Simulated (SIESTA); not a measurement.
VO2 under changes of volume

One of the cells (12.979 Å³/atom); the others are scaled copies at fixed shape and fractional positions:

```xyz
12
Lattice="2.9330 0.0000 0.0000 1.1360 7.2714 0.0000 1.2853 -0.0014 7.3029" Properties=species:S:1:pos:R:3 pbc="T T T"
V     2.5254    5.9537    3.5158
V     4.0661    3.7692    5.9845
V     1.2882    3.5008    1.3184
V     2.8289    1.3164    3.7871
O     2.5666    4.6100    6.9098
O     3.9624    6.8791    2.6753
O     2.7877    2.6600    0.3931
O     1.3919    0.3909    4.6276
O     1.2069    2.1534    2.7788
O     2.6041    4.5153    2.1449
O     2.7503    2.7547    5.1580
O     4.1474    5.1166    4.5241
```

The cell comes from a database or a generator and needn't be the stable form of this composition.

| Quantity | Value |
| --- | --- |
| Program | SIESTA 5.4.2 |
| Functional | PW91 |
| Potentials or basis | PseudoDojo 0.4 standard (PBE files) |
| Basis | DZP (energy shift 0.002 Ry) |
| Grid cutoff | 800 Ry |
| Energy shift | 0.002 Ry |
| k mesh | 6 × 3 × 3 |
| Occupations | fermi-dirac, width 0.05 eV |
| Spin | collinear spin, ferromagnetic start |
| Starting moments | [2.0, 2.0, 2.0, 2.0, 0.0, 0.0, 0.0, 0.0, 0.0, 0.0, 0.0, 0.0] μB |

| volume (Å³/atom) | energy over the lowest point (meV/atom) | pressure (GPa) | largest force (eV/Å) |
| --- | --- | --- | --- |
| 12.200 | 7.50 | 6.6 | 1.187 |
| 12.460 | 0.47 | 2.3 | 0.992 |
| 12.719 | 0.00 | -1.6 | 0.815 |
| 12.979 | 5.42 | -5.0 | 0.648 |
| 13.239 | ? | ? | ? |
| 13.498 | 31.49 | -10.8 | 0.858 |

Q: What does the run at 13.239 Å³/atom give?

A: Energy over the lowest point 16.10 meV/atom; pressure -8.1 GPa; largest force 0.672 eV/Å.

Worked out: A Birch-Murnaghan fit of order 3 (a polynomial in V^(-2/3)) to the other rows has its minimum at 12.61 Å³/atom with B0 = V·E''(V) = 184 GPa and B' = 4.3 at fixed shape and positions, which overstates the stiffness. It gives 16.12 meV/atom at 13.239 Å³/atom, against the run's 16.10, and -dE/dV = -8.1 GPa, against -8.1.

Energies are extrapolated to zero smearing.

Caveats: all runs use coarse meshes; semicore shells carry a single zeta, which can move pressures by several GPa and volumes by a few percent; the potentials were made for another functional, which shifts forces and pressure; the basis of atomic orbitals isn't converged, which shifts pressures, moduli and gaps.

Run times: 6 timed runs behind this (PW91 single point; inputs of 12 atoms) took 6 to 6.9 min of wall time each (median 6.5 min), on one thread of Arm Neoverse V2. Launch command of the longest: `siesta < VO2.fdf > VO2.out 2>&1`. The hosts were shared with other jobs, which can slow a run.
